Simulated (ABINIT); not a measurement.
ScF3:

```xyz
4
Lattice="4.0125 0.0000 0.0000 0.0000 4.0125 0.0000 0.0000 0.0000 4.0125" Properties=species:S:1:pos:R:3 pbc="T T T"
Sc    0.0000    0.0000    0.0000
F     0.0000    0.0000    2.0062
F     0.0000    2.0062    0.0000
F     2.0062    0.0000    0.0000
```

Base run:

```yaml
Program: ABINIT 10.8.3 (patched build)
Functional: revPBE
Potentials_or_basis: JTH PAW PBE v2.0
Cutoff: 626 eV
k_mesh: 7 × 7 × 7
Occupations: fermi-dirac, width 0.05 eV
Spin: no spin polarisation
```

Its results: band gap on the k mesh 6.42 eV, indirect (least direct gap 6.91 eV); pressure 6.1 GPa.

Task: After a change of settings the same cell gave: band gap on the k mesh 6.31 eV, indirect (least direct gap 6.81 eV); pressure 1.0 GPa. Which change was it?
A. functional from revPBE to WC
B. functional from revPBE to BP86
C. functional from revPBE to OLYP
D. functional from revPBE to PW91

Result: A.

WC binds more tightly than revPBE, so the same cell stands under less pressure.

Caveats: the PAW data sets were made with another functional, which shifts forces and pressure a little; the atomic spheres overlap.

Runs at the PBE level aren't shown here.

Time and hardware: 9 timed runs behind this (inputs of 4 atoms) took 47 s to 1.8 min of wall time each (median 92 s), on one thread of AMD EPYC 9R45 (Zen 5) or Arm Neoverse V2. Of these: revPBE band structure, 88 s; WC band structure, 1.8 min. Launch command: `abinit run.abi > log 2>&1`. Each time covers all that its run computed. The hosts were shared, so the times are rough.
